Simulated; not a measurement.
## Cs2SeCl6, a database entry at a rescaled volume

```
CELL_PARAMETERS angstrom
0.00000 5.15231 5.15231
5.15231 0.00000 5.15231
5.15231 5.15231 0.00000
ATOMIC_POSITIONS crystal
Se 0.00000 0.00000 0.00000
Cs 0.25000 0.25000 0.25000
Cs 0.75000 0.75000 0.75000
Cl 0.76500 0.23500 0.23500
Cl 0.23500 0.76500 0.23500
Cl 0.23500 0.76500 0.76500
Cl 0.76500 0.23500 0.76500
Cl 0.23500 0.23500 0.76500
Cl 0.76500 0.76500 0.23500
```

The numbers come from plane-wave PAW DFT: PBE, no spin polarisation, 420 eV, 5×5×5 Γ-centred k points, fermi-dirac occupations (width 0.1 eV). Nothing was relaxed.

Task: Which orbitals make up the band edges?

Result: Within 0.7 eV of the edges, the states project mainly on Cl p (95 %) below the gap and on Se p (47 %) and Cl p (46 %) above it.

Task: Metal or insulator? Give the gap.

Result: The gap is 2.62 eV, indirect (the least direct gap found is 2.80 eV).

Task: Is it stable against the elements?

Result: -1.20 eV an atom against the elements' usual phases (free molecules for gases, crystals otherwise, with no correction for O₂ or N₂), so it is bound against them; other compounds may still compete. Relaxing would lower it.

Task: What does the stress say?

Result: The pressure is 1.5 GPa (compression positive), so with the atoms held at these fractions the cell would first expand.

Task: Describe some of the short contacts.

Result: Se–Cl at 2.42 Å: least valence density 0.53 e/Å³ and ELF 0.54 there. Cs–Cl at 3.65 Å: least valence density 0.05 e/Å³ and ELF 0.03 there, a closed-shell (ionic or weak) contact. Both are smooth PAW fields, read partly inside the augmentation spheres.

Task: Which atom feels the largest force, and which way?

Result: The largest is on Cl8 (and as large on other atoms): 0.10 eV/Å, components (0.00, 0.00, 0.10). It makes 180° with the line to a nearest neighbour, Se1 at 2.42 Å, pointing away from it.

Task: How is the charge shared?

Result: Bader charges in e: Cs +0.87, Se +1.23, Cl -0.49. In the mean Se gives up most and Cl takes most.

Origin: a database entry at a rescaled volume.

Cost: the run behind this (9 atoms in its input) took 55 s of wall time on one thread (processor not recorded). The program was a development build.
